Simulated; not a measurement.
# TlF: a tetragonal deformation path

The task here is to estimate one member of a computed series from the others.

Method: DFT r2SCAN, scalar-relativistic, plane waves, PAW.

**The structure to begin with**

It takes space group P4/nmm (No. 129, tetragonal). Conventional cell: a = 3.783 Å, b = 3.783 Å, c = 6.123 Å, α = 90.00°, β = 90.00°, γ = 90.00°. Tl (site symmetry 4mm) has 5 F at 2.43 to 2.76 Å in its first shell of neighbours. Around F (site symmetry 4mm) lie 5 Tl at 2.43 to 2.76 Å.

Coordinates:

```
CELL_PARAMETERS angstrom
3.78283 0.00000 0.00000
0.00000 3.78283 0.00000
0.00000 0.00000 6.12312
ATOMIC_POSITIONS crystal
Tl 0.50000 0.00000 0.25390
Tl 0.00000 0.50000 0.74610
F 0.50000 0.00000 0.85740
F 0.00000 0.50000 0.14260
```

No relaxation comes first: the listed cell is the starting point.

Set-up of the first run:

The input, input.yaml:

```yaml
crystal:
  lattice:
    - [3.78283, 0.0, 0.0]
    - [0.0, 3.78283, 0.0]
    - [0.0, 0.0, 6.12312]
  atoms:
    - { symbol: Tl, position: [0.5, 0.0, 0.2539] }
    - { symbol: Tl, position: [0.0, 0.5, 0.7461] }
    - { symbol: F, position: [0.5, 0.0, 0.8574] }
    - { symbol: F, position: [0.0, 0.5, 0.1426] }
basis:
  ecutwfc: 500
kpoints:
  mp_grid: { grid: [8, 8, 4] }
hamiltonian:
  xc: r2scan
scf:
  occupations: { method: gaussian, width: 0.05 }
output:
  forces: true
  stress: true
  eigenvalues: true
  write_density: true
  write_potential: true
  elf: true
  volumetric_format: npy
```

Started as:

```
$ dft run input.yaml --threads 1 --pin off --max-ram 2560MiB --backend cpu --events-out ev --progress --plain --runs-dir out
```

Among the steps run: The reference: the undisturbed cell on the scan's mesh; Point ρ = 0.850; Point ρ = 1.200; At ρ = 0.920; Point ρ = 1.100; ρ = 0.960; Point ρ = 1.050; At ρ = 0.800; ρ = 1.300.

One table of the session follows, with a row left open; its other results are not shown here.

The scan, with free energies counted from the undisturbed cell:

| ρ | ΔE (meV/atom) | pressure (GPa) | gap on the mesh (eV) |
| --- | --- | --- | --- |
| 0.800 | 192.5 | 5.8 | 3.05 |
| 0.850 | 94.9 | 2.9 | 3.29 |
| 0.920 | 25.4 | 0.5 | 3.42 |
| 0.960 | 7.5 | -0.3 | 3.46 |
| 1.000 | 0.0 | -0.8 | 3.50 |
| 1.050 | 0.7 | -1.0 | 3.50 |
| 1.100 | ? | ? | ? |
| 1.200 | 39.9 | -0.2 | 3.40 |
| 1.300 | 81.6 | 1.2 | 3.04 |

**Question.** Estimate the row for ρ = 1.100.

Worked estimate for «ΔE (meV/atom)». A straight line through the neighbours (1.050, 0.7) and (1.200, 39.9) gives 0.7 + (39.9 − 0.7) × (1.100 − 1.050) / (1.200 − 1.050) = 13.8; a parabola fitted to 4 rows on both sides gives 10.8.

As computed: ΔE (meV/atom): 9.1; pressure (GPa): -0.9; gap on the mesh (eV): 3.49. In «ΔE (meV/atom)» the line misses by +4.7 and the parabola by +1.7.

Cost: 9 of the runs behind this (r2SCAN single point; inputs of 4 atoms) took 12 to 17 s of wall time each (median 13 s), on one thread of Arm Neoverse V1. The hosts were shared with other jobs. The program was a development build.
